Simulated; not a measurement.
# Band structure of Te2Pt

```yaml
crystal:
  lattice:
    - [4.04697, 0.00000, 0.00000]
    - [-2.02348, 3.50478, 0.00000]
    - [0.00000, 0.00000, 5.47844]
  atoms:
    - { symbol: Te, position: [0.66667, 0.33333, 0.75086] }
    - { symbol: Te, position: [0.33333, 0.66667, 0.24914] }
    - { symbol: Pt, position: [0.00000, 0.00000, 0.00000] }
```

Atom numbers follow the list: Te1, Te2, Pt3.

Structure from Materials Project entry mp-399 (possibly hypothetical), not relaxed further.

No spin–orbit coupling, which matters for the heavy atoms here.

Computed with DFT, r2SCAN, all-electron LAPW, scalar-relativistic.

Settings: a Γ-centred 9×9×6 k mesh, Fermi–Dirac smearing of 0.05 eV, basis error target 1 meV/atom, no spin polarisation.

Points in fractions of the reciprocal vectors of this cell: Γ (0, 0, 0), M (0.5, 0, 0), K (0.333, 0.333, 0), A (0, 0, 0.5), L (0.5, 0, 0.5), H (0.333, 0.333, 0.5). The path joins them by straight lines in the order Γ–M–K–Γ–A–L–H–A–L; legs that retrace an earlier one aren't tabulated. Energies are in eV from the Fermi level.

Is there a gap?

none: bands cross the Fermi level, a metal.

List the levels between -8 and 6 eV at the symmetry points.


Γ: -6.83, -5.92 (×2), -4.01 (×2), -2.91, -0.61 (×2), 1.14, 1.23 (×2), 3.36, 4.57
M: -6.90, -5.33, -4.99, -3.95, -3.71, -3.64, -3.53, -3.35, -3.03, 0.26, 2.33, 3.87, 5.52, 5.96
K: -6.78, -5.67 (×2), -4.55 (×2), -3.86, -2.44, -2.04 (×2), -0.17 (×2), 2.86
A: -5.86 (×2), -4.97, -4.03 (×2), -2.38, -1.63, -1.11 (×2), 2.14 (×2), 4.39, 5.47 (×2), 5.99
L: -7.31, -5.63, -5.53, -4.72, -3.72, -3.66, -3.45, -2.60, -1.02, 0.69, 1.43, 3.97, 4.60
H: -6.25, -6.08 (×2), -4.26 (×2), -3.98, -3.78, -2.83 (×2), 2.11 (×2), 5.79

Timing: the run behind this (3 atoms in its input) took 2.3 min of wall time on one thread (processor not recorded). Launch command: `dft run input.yaml --threads 1 --pin off --max-ram 3072MiB --backend cpu --events-out ev --progress --plain --runs-dir out`. The program was a development build.
